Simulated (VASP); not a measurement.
Crystal: LiCoO2.

```
CELL_PARAMETERS angstrom
1.40563 0.81154 4.63649
-1.40563 0.81154 4.63649
0.00000 -1.62308 4.63649
ATOMIC_POSITIONS crystal
Li 0.00000 0.00000 0.00000
Co 0.50000 0.50000 0.50000
O 0.24001 0.24001 0.24001
O 0.75999 0.75999 0.75999
```

The cell is a database's computed one.

* Program: VASP 6.6.1
* Task: relaxation of cell and atoms
* Functional: PBE
* Potentials or basis: VASP PAW PBE potentials, release 64 (Li_sv, Co, O)
* Cutoff: 600 eV
* k mesh: 9 × 9 × 9
* Occupations: gaussian, width 0.1 eV
* Spin: no spin polarisation

At the start: pressure 5.7 GPa; volume 7.93 Å³/atom.

Q: How do energy, volume and symmetry change on relaxing?

A: Over 5 steps the energy falls by 4.4 meV/atom and the volume is 8.17 Å³/atom (+3.0 %); space group R-3m (No. 166, to 0.05 Å).

The path:
```tsv
step	energy change (eV)	largest force (eV/Å)	pressure (GPa)	volume (Å³)
1	0.0000	0.0913	5.73	31.73
2	-0.0093	0.3578	-3.11	33.05
3	-0.0150	0.1933	0.11	32.54
4	-0.0174	0.0621	0.04	32.65
5	-0.0177	0.0101	0.08	32.70
```

Final structure:
```
Li Co O
1.0
     1.42368    0.82196    4.65715
    -1.42368    0.82196    4.65715
     0.00000   -1.64392    4.65715
Li Co O
1 1 2
Direct
  0.00000 0.00000 0.00000
  0.50000 0.50000 0.50000
  0.23937 0.23937 0.23937
  0.76063 0.76063 0.76063
```

Caveat: the cutoff is under 1.25 times the usual one of these potentials, so pressure, stress and relaxed cells hold a basis-set (Pulay) error.

Run time: the PBE cell relaxation behind this (4 atoms in its input) took 3.1 min of wall time on one MPI rank of Intel Xeon 6975P-C (Granite Rapids). Command: `mpirun -np 1 vasp_std > vasp.out`. The host was shared, so the time is rough.
